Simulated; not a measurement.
# CdHgTe2: altered inputs and their outcomes

Aim, for CdHgTe2: alter the input in ways that users do by mistake, and trace each outcome to its cause.

Program: an electronic-structure code. Level of theory: DFT PBE, scalar-relativistic, plane waves, PAW for the base; runs at other levels say so in their headings and inputs. These are calculated values, not measurements.

3 further runs of the same task are left out: 2 that didn't finish, 1 set aside as unsound or not needed.

## 1. The system as given

The structure is trigonal, space group R3m (No. 160). Conventional cell: a = 4.647 Å, b = 4.647 Å, c = 22.750 Å, α = 90.00°, β = 90.00°, γ = 120.00°. Cd (site symmetry 3m) is surrounded by 4 Te at 2.84 Å. Hg (site symmetry 3m) has 4 Te at 2.85 Å as nearest neighbours. Te (site symmetry 3m) is surrounded by 1 Cd at 2.84 Å and 3 Hg at 2.85 Å. Te (site symmetry 3m) is surrounded by 3 Cd at 2.84 Å and 1 Hg at 2.85 Å.

As a file:

```xyz
4
Lattice="2.3236 1.3415 7.5834 -2.3236 1.3415 7.5834 0.0000 -2.6831 7.5834" Properties=species:S:1:pos:R:3 pbc="T T T"
Cd    0.0000    0.0000   22.7461
Hg    0.0000    0.0000   11.3752
Te    0.0000    0.0000    2.8396
Te    0.0000    0.0000   14.2266
```

The structure comes from the Materials Project (structure only); it is used as listed.

## 2. The base input

Input file input.yaml:

```yaml
crystal:
  lattice:
    - [2.3236307016, 1.341548811, 7.5833531998]
    - [-2.3236307016, 1.341548811, 7.5833531998]
    - [0.0, -2.6830976221, 7.5833531998]
  atoms:
    - { symbol: Cd, position: [0.99982653, 0.99982653, 0.99982653] }
    - { symbol: Hg, position: [0.50000908, 0.50000908, 0.50000908] }
    - { symbol: Te, position: [0.12481884, 0.12481884, 0.12481884] }
    - { symbol: Te, position: [0.62534555, 0.62534555, 0.62534555] }
basis:
  ecutwfc: 420
kpoints:
  mp_grid: { grid: [12, 12, 12] }
hamiltonian:
  xc: pbe
scf:
  occupations: { method: gaussian, width: 0.1 }
output:
  forces: true
  stress: true
  eigenvalues: true
  populations: true
  write_density: true
  write_potential: true
  elf: true
  volumetric_format: npy
```

It was run beforehand and gave: -9007.2659 eV/atom at zero smearing, pressure 1.09 GPa, largest force 0.023 eV/Å, no gap on the mesh, in 7 SCF cycles and 89 s.

The trials below also drop the population analysis, and some take a cap on SCF cycles, a coarser mesh or a wider smearing so that they end quickly.

## 3. Trial 1

input.yaml: that of step 2 with these lines changed.

```diff
@@ -11,3 +11,3 @@
 basis:
-  ecutwfc: 420
+  ecutwfc: 30
 kpoints:
@@ -18,2 +18,3 @@
   occupations: { method: gaussian, width: 0.1 }
+  max_iter: 98
 output:
@@ -22,6 +23 @@
   eigenvalues: true
-  populations: true
-  write_density: true
-  write_potential: true
-  elf: true
-  volumetric_format: npy
```

Launch:

```bash
> dft run input.yaml --threads 1 --pin off --max-ram 2560MiB --backend cpu --events-out ev --progress --plain --runs-dir out
```

Output (excerpt; [...] marks lines left out):

```text
Warning: basis.ecutwfc = 30 eV is below the records' recommended 420 eV, and the density's cutoff is lower with it unless basis.ecutrho_ratio is high enough to keep the records' density cutoff: compare with a run at a higher cutoff
Warning: RAYON_NUM_THREADS=1 ignored (pool sized by the plan → 1); use --threads N
[...]
Pseudopotentials: kind: paw
Pseudopotential: Cd, paw, valence charge 20, recommended cutoff 420 eV (normal), Cd.paw
Pseudopotential: Hg, paw, valence charge 20, recommended cutoff 420 eV (normal), Hg.paw
Pseudopotential: Te, paw, valence charge 16, recommended cutoff 420 eV (normal), Te.paw
Functional definition: PBE
[...]
Crystal: 4 atoms, lattice volume = 141.836 Å³
Basis set: ecut = 30 eV, 49 PW (Γ), exchange–correlation on 30×30×30 points (8 copies of the dense FFT grid, shifted against one another)
Bands: 44, of which v1, the nominal top of the filled ones, is band 36 counted from 1 (35 counted from 0)
Symmetry: 6 space group operations
Space group: R3m (ITA 160), of the structure as read, at distance tolerance 5.2e-5 Å
k-points: 189 of 1728 (time reversal used)
[...]
SCF iter   1: F=—  HF=-33763.769233 eV  |F-HF|=—  |Δ(HF+E_count)|=         —  Δρ=1.54e0  dr2=4.29e3  ethr=1.77e-3  ⟨swp⟩=1.0  Hψ=9932  notcnv=0
[...]
SCF iter  12: F=-30222.254298 eV  HF=-30222.254298 eV  |F-HF|=4.27e-8  |Δ(HF+E_count)|=   5.39e-7  Δρ=5.81e-6  dr2=7.22e-8  ethr=1.39e-10  ⟨swp⟩=5.3  Hψ=30915  notcnv=0
[...]
SCF converged after 12 iterations
Free energy (F): -30222.254298 eV
[...]
E sigma→0 (E₀):  -30222.246224 eV
Entropy (-TS):   -0.016148 eV (-4.037 meV/atom)
Fermi energy:    36.120781 eV
[...]
--- Forces (eV/Å), atoms counted from 1 ---
  atom   1  Cd    -0.00000000     0.00000000    -0.79083567
  atom   2  Hg     0.00000000    -0.00000000     1.09547632
  atom   3  Te    -0.00000000    -0.00000000     0.76518825
  atom   4  Te     0.00000000     0.00000000    -1.03779371
[...]
--- Stress (GPa, compression-positive) ---
    -2588.313493       0.000000       0.000000
        0.000000   -2588.313493       0.000000
        0.000000       0.000000   -2592.509899
  P = ⅓ Tr σ = -2589.7123 GPa (-25897.123 kbar)
--- Band table (eV; the first three rows and the last of 189) ---
[...]
```

It took 7.4 s on 1 thread of Intel Xeon Platinum 8488C (Sapphire Rapids), shared host; peak memory 0.43 GiB.

What went wrong: The run ends without an error, yet its numbers are not those of the crystal and state that were meant. The fault is a cutoff meant in rydberg typed as eV. A bare number is read in eV; 1 Ry is 13.606 eV. It gives an energy at zero smearing 1452 eV per atom above the sound run's, a pressure of -2589.7 GPa against 1.1 and a largest force of 1.10 eV/Å against 0.02. The cure is a cutoff in eV, here the recommended one.

## 4. Trial 2

input.yaml: that of step 2 with these lines changed.

```diff
@@ -18,2 +18,3 @@
   occupations: { method: gaussian, width: 0.1 }
+  n_extra_bands: 0
 output:
@@ -22,6 +23 @@
   eigenvalues: true
-  populations: true
-  write_density: true
-  write_potential: true
-  elf: true
-  volumetric_format: npy
```

Launch:

```bash
> dft run input.yaml --threads 1 --pin off --max-ram 2560MiB --backend cpu --events-out ev --progress --plain --runs-dir out
```

Output:

```text
Error: inconsistent input (scf.n_extra_bands, scf.occupations.method): n_bands = 36 leaves no empty band above the 36 bands per channel that the deck's 72 electrons occupy, and the occupations search for the Fermi level (a smearing at a finite width, or tetrahedra): a level found among occupied bands alone can fill a metal as an insulator; raise scf.n_extra_bands until at least 37 bands are solved (omitted, it auto-derives to 44) (see scf.n_extra_bands in the input reference)
```

Wall time 0.09 s (1 thread of Intel Xeon Platinum 8488C (Sapphire Rapids), shared host); peak memory 0.1 GiB.

What went wrong: The program refused the input before any cycle. The fault is no empty bands beside a smearing. A smearing spreads electrons over states above the Fermi level, and these must be among the bands solved. Remedy: more bands, as the default count gives.

## 5. Trial 3: the input is changed

input.yaml: that of step 2 with these lines changed.

```diff
@@ -16,2 +16,3 @@
   xc: pbe
+  hubbard: { sites: [{ species: Fe, l: d, u_eff: 4.0 }] }
 scf:
@@ -22,6 +23 @@
   eigenvalues: true
-  populations: true
-  write_density: true
-  write_potential: true
-  elf: true
-  volumetric_format: npy
```

Launch:

```bash
> dft run input.yaml --threads 1 --pin off --max-ram 2560MiB --backend cpu --events-out ev --progress --plain --runs-dir out
```

Output:

```text
Error: inconsistent input (hamiltonian.hubbard.sites[].species, crystal.atoms): hamiltonian.hubbard: Fe is not a species of this cell
```

It took 0.18 s on 1 thread of Intel Xeon Platinum 8488C (Sapphire Rapids), shared host; peak memory 0.1 GiB.

**Diagnosis.** The input was turned down. The fault is a Hubbard U on a species that isn't in the cell. The entry names no atom of the cell. The cure is the entry removed.

## 6. Trial 4: the input is changed

Input file input.yaml:

```yaml
crystal:
  lattice:
    - [4.3910273908, 2.5351608461, 14.3304663653]
    - [-4.3910273908, 2.5351608461, 14.3304663653]
    - [0.0, -5.0703216922, 14.3304663653]
  atoms:
    - { symbol: Cd, position: [0.99982653, 0.99982653, 0.99982653] }
    - { symbol: Hg, position: [0.50000908, 0.50000908, 0.50000908] }
    - { symbol: Te, position: [0.12481884, 0.12481884, 0.12481884] }
    - { symbol: Te, position: [0.62534555, 0.62534555, 0.62534555] }
basis:
  ecutwfc: 420
kpoints:
  mp_grid: { grid: [3, 3, 3] }
hamiltonian:
  xc: pbe
scf:
  occupations: { method: gaussian, width: 0.1 }
  max_iter: 77
output:
  forces: true
  stress: true
  eigenvalues: true
```

Launch:

```bash
> dft run input.yaml --threads 1 --pin off --max-ram 2560MiB --backend cpu --events-out ev --progress --plain --runs-dir out
```

Output (excerpt; [...] marks lines left out):

```text
Warning: RAYON_NUM_THREADS=1 ignored (pool sized by the plan → 1); use --threads N
[...]
Pseudopotentials: kind: paw
Pseudopotential: Cd, paw, valence charge 20, recommended cutoff 420 eV (normal), Cd.paw
Pseudopotential: Hg, paw, valence charge 20, recommended cutoff 420 eV (normal), Hg.paw
Pseudopotential: Te, paw, valence charge 16, recommended cutoff 420 eV (normal), Te.paw
Functional definition: PBE
[...]
Crystal: 4 atoms, lattice volume = 957.157 Å³
Basis set: ecut = 420 eV, 18737 PW (Γ), FFT grids on a1−a3, a2−a3, a3, exchange–correlation on 120×120×216 points (8 copies of the dense FFT grid, shifted against one another)
Bands: 44, of which v1, the nominal top of the filled ones, is band 36 counted from 1 (35 counted from 0)
Symmetry: 6 space group operations
Space group: R3m (ITA 160), of the structure as read, at distance tolerance 9.9e-5 Å
k-points: 6 of 27 (time reversal used)
[...]
SCF iter   1: F=—  HF=-36021.582940 eV  |F-HF|=—  |Δ(HF+E_count)|=         —  Δρ=1.07e-2  dr2=9.39e0  ethr=1.77e-3  ⟨swp⟩=8.0  Hψ=1017  notcnv=0  defer=10
[...]
SCF iter  19: F=-36021.141568 eV  HF=-36021.141568 eV  |F-HF|=7.45e-8  |Δ(HF+E_count)|=   3.20e-7  Δρ=1.12e-6  dr2=8.48e-8  ethr=1.39e-10  ⟨swp⟩=11.5  Hψ=1251  notcnv=0
[...]
SCF converged after 19 iterations
Free energy (F): -36021.141568 eV
[...]
E sigma→0 (E₀):  -36020.999948 eV
Entropy (-TS):   -0.283240 eV (-70.810 meV/atom)
Fermi energy:    -3.884001 eV
[...]
--- Forces (eV/Å), atoms counted from 1 ---
  atom   1  Cd     0.00000000     0.00000000     0.00036568
  atom   2  Hg     0.00000000    -0.00000000    -0.00047565
  atom   3  Te     0.00000000     0.00000000    -0.04009726
  atom   4  Te     0.00000000    -0.00000000     0.04022470
[...]
--- Stress (GPa, compression-positive) ---
       -0.095549       0.000000       0.000000
        0.000000      -0.095549       0.000000
        0.000000       0.000000      -0.095945
  P = ⅓ Tr σ = -0.0957 GPa (-0.957 kbar)
--- Band table (eV; the first three rows and the last of 6) ---
[...]
```

Wall time 28 s (1 thread of Intel Xeon Platinum 8488C (Sapphire Rapids), shared host); peak memory 0.97 GiB.

**Diagnosis.** The run ends without an error, yet its numbers are not those of the crystal and state that were meant. The fault is lattice vectors in bohr read as angstrom. Every length is 1.89 times too long, so the atoms are nearly free. It gives an energy at zero smearing 2.02 eV per atom above the sound run's and a pressure of -0.1 GPa against 1.1. Remedy: the vectors in angstrom.

## 7. Trial 5: the input is changed

input.yaml: that of step 2 with these lines changed.

```diff
@@ -15,3 +15,3 @@
 hamiltonian:
-  xc: pbe
+  xc: optb88
 scf:
@@ -22,6 +22 @@
   eigenvalues: true
-  populations: true
-  write_density: true
-  write_potential: true
-  elf: true
-  volumetric_format: npy
```

Launch:

```bash
> dft run input.yaml --threads 1 --pin off --max-ram 2560MiB --backend cpu --events-out ev --progress --plain --runs-dir out
```

Output:

```text
Error: YAML parse error: error: line 16 column 7: hamiltonian.xc: unknown variant `optb88`, expected one of `lda`, `lda-pw`, `pw92`, `pbe`, `pbesol`, `rpbe`, `revpbe`, `blyp`, `pbe0`, `revpbe0`, `b3lyp`, `b3lyp5`, `hse06`, `wpbeh`, `hiss`, `lc_wpbe`, `cam_b3lyp`, `hf`, `r2scan`, `r2scanh`, `r2scan0`, `r2scan50`
  --> <input>:16:7
   |
14 |   mp_grid: { grid: [12, 12, 12] }
15 | hamiltonian:
16 |   xc: optb88
   |       ^ hamiltonian.xc: unknown variant `optb88`, expected one of `lda`, `lda-pw`, `pw92`, `pbe`, `pbesol`, `rpbe`, `revpbe`, `blyp`, `pbe0`, `revpbe0`, `b3lyp`, `b3lyp5`, `hse06`, `wpbeh`, `hiss`, `lc_wpbe`, `cam_b3lyp`, `hf`, `r2scan`, `r2scanh`, `r2scan0`, `r2scan50`
17 | scf:
18 |   occupations: { method: gaussian, width: 0.1 }
   |
```

It took 0.02 s on 1 thread of Intel Xeon Platinum 8488C (Sapphire Rapids), shared host; peak memory 0.03 GiB.

What went wrong: The program refused the input before any cycle. The fault is a functional's name that the program doesn't know. The name isn't in the program's list. Remedy: a listed name.

## 8. Trial 6: an altered input

input.yaml: that of step 2 with these lines changed.

```diff
@@ -18,2 +18,3 @@
   occupations: { method: gaussian, width: 0.1 }
+  max_iter: 1
 output:
@@ -22,6 +23 @@
   eigenvalues: true
-  populations: true
-  write_density: true
-  write_potential: true
-  elf: true
-  volumetric_format: npy
```

Launch:

```bash
> dft run input.yaml --threads 1 --pin off --max-ram 2560MiB --backend cpu --events-out ev --progress --plain --runs-dir out
```

Output:

```text
Warning: RAYON_NUM_THREADS=1 ignored (pool sized by the plan → 1); use --threads N
basis.fft_grid_basis auto: the FFT boxes are laid along the combinations [[1, 0, -1], [0, 1, -1], [0, 0, 1]] of the cell's own vectors, 4.647, 4.647 and 8.044 Å long. The dense box has 32×32×54 points. Along the cell's own vectors, as sized, it would have 54×54×54, 2.85 times as many. Of the 6 symmetry operations that the crystal satisfies within crystal.symmetry.tolerance (time reversal apart; of a slab, those that keep its plane) the dense box along the cell's own vectors carries 6, and the one as laid loses 4 of those. basis.fft_grid_basis: typed keeps the cell's own vectors: state it where this run's energies or levels are differenced outside the engine with another run's, or held beside a run that keeps those vectors.
Engine: dft, x86_64-unknown-linux-gnu
Pseudopotentials: kind: paw
Pseudopotential: Cd, paw, valence charge 20, recommended cutoff 420 eV (normal), Cd.paw
Pseudopotential: Hg, paw, valence charge 20, recommended cutoff 420 eV (normal), Hg.paw
Pseudopotential: Te, paw, valence charge 16, recommended cutoff 420 eV (normal), Te.paw
Functional definition: PBE
  parameter kappa = 0.804
  parameter beta = 0.06672455060314922
  exchange = pbe_x(kappa = kappa, mu = beta*pi^2/3)
  correlation = pbe_c(beta = beta)
Crystal: 4 atoms, lattice volume = 141.836 Å³
Basis set: ecut = 420 eV, 2791 PW (Γ), FFT grids on a1−a3, a2−a3, a3, exchange–correlation on 64×64×108 points (8 copies of the dense FFT grid, shifted against one another)
Bands: 44, of which v1, the nominal top of the filled ones, is band 36 counted from 1 (35 counted from 0)
Symmetry: 6 space group operations
Space group: R3m (ITA 160), of the structure as read, at distance tolerance 5.2e-5 Å
k-points: 189 of 1728 (time reversal used)
Non-local potential: Cd, projectors of the file, l = 0: 3, l = 1: 2, l = 2: 2, l = 3: 1
Non-local potential: Hg, projectors of the file, l = 0: 3, l = 1: 2, l = 2: 2, l = 3: 1
Non-local potential: Te, projectors of the file, l = 0: 2, l = 1: 2, l = 2: 2, l = 3: 2
PAW form: soft (Blöchl's): semilocal exchange-correlation on the pseudo side does not see the compensation charge
PAW one-centre angular grid: Cd, 590 points (default); XC on 64 Gauss nodes
PAW one-centre angular grid: Hg, 590 points (default); XC on 64 Gauss nodes
PAW one-centre angular grid: Te, 590 points (default); XC on 64 Gauss nodes
Initial density: superposition of atomic densities (neutral atoms: chi_scale 0, normalization atom), corrected by the library's trained network
Initial wavefunctions: pseudopotential atomic-orbital guess
Functional: x = pbe(κ = 0.804, μ = 0.2195149727645171), c = pbe(β = 0.06672455060314922)
SCF iter   1: F=—  HF=-36029.064287 eV  |F-HF|=—  |Δ(HF+E_count)|=         —  Δρ=1.31e-3  dr2=6.24e-3  ethr=1.77e-3  ⟨swp⟩=5.9  Hψ=83205  notcnv=0
preconditioner: auto → Resta (q_TF=auto, 2.437 Å⁻¹)  ε∞=4.0  [insulator: Δε(μ)=0.270 eV  Ē_g=10.811 eV  σ=0.100 eV  W_gap=0.89  n_scr=28 (ndim 8)  ℏωp=18.7 eV  f_vac=0.200  D(μ)=0.04/eV (n_scr^D=0)  ε∞_Penn≈4.0]
Error: did not converge after 1 iterations: dr2 = 6.24e-3 (threshold 1.00e-7), under the density mixer `msr1`, which `scf.mixing.algorithm: auto` chose by the deck's other keys (type `scf.mixing.algorithm: msr1` to keep it); raise `scf.max_iter`, which need not help a stalled SCF, or adjust the mixing (`scf.mixing`) or, under a smearing, its width (`scf.occupations.width`, in either direction: another width is another result); this SCF holds its density and magnetisation to the symmetry operations that it keeps, and cannot end on a state that breaks one of them: if the state sought breaks one, re-run with `crystal.symmetry.detect: false`, without `crystal.symmetry.time_reversal: true`, on a non-collinear deck whose state breaks time reversal, with `crystal.symmetry.time_reversal: false` beside it (there exact exchange or a DFT+U term alone can polarise the run; a magnetic state wants starting moments), where the deck allows it (that run may end on another state, and need not converge either); this run sums exchange and correlation on more points than the dense box has (`basis.xc_grid`), where a deck that converges on the dense box may not converge: try another level (where the key is left out runs that use forces, runs that use the stress, dielectric runs by a finite field, finite-displacement phonons, runs of phonons.displacement_patterns under a GGA or a meta-GGA, phonons by method: dfpt, dielectric runs by the response, runs on support functions, runs on PAW files under a meta-GGA or a hybrid on one, runs at kind: all_electron or under a hybrid on a GGA, runs under a text's formulas of a gradient, and runs on PAW files that evaluate rPW86 or Becke's exchange or LYP's correlation can take a finer level, which can go by the root key accuracy; a number is taken as typed), or, where it is served, `1`, the dense box, on which forces and the stress change with where the atoms sit on the grid; a lower level also moves a field's Born charges, by the response (dielectric, § Limitations, in the input reference) or by a finite field; under a meta-GGA, try another mixer (`scf.mixing.algorithm: anderson` or `broyden`); mind that the stability of the state on which such a run converges can go unchecked at the default of `scf.lower_state_search`; see `basis.xc_grid`, Limitations — the other mixer that `auto` picks from is left to try (`scf.mixing.algorithm: broyden`); it can need more iterations, either can converge an SCF that the other leaves open, and the two can end on different states; the input reference at `scf.mixing.algorithm` says more, and from which start to try it
```

It took 42 s on 1 thread of Intel Xeon Platinum 8488C (Sapphire Rapids), shared host; peak memory 0.98 GiB.

What went wrong: The run ended without meeting its threshold. The fault is too few SCF iterations allowed. The limit came before the density residual met its threshold. The cure is a higher limit, or the default one.

## 9. Summary of results

```
quantity                                                              value
 trial 1     a cutoff meant in rydberg typed as eV: converged, wrong result
 trial 2                          no empty bands beside a smearing: refused
 trial 3           a Hubbard U on a species that isn't in the cell: refused
 trial 4  lattice vectors in bohr read as angstrom: converged, wrong result
 trial 5         a functional's name that the program doesn't know: refused
 trial 6                      too few SCF iterations allowed: not converged
```

What this shows: Of the 6 altered inputs in this session: 3 refused, 1 not converged or ended by an error and 2 finished with a wrong result. Those that finish are the dangerous kind: their numbers look like results, and only the log's warnings or a comparison with a sound run give them away. The runs treat Hg, Te without spin-orbit coupling. The settings are coarse, so take the values as rough.
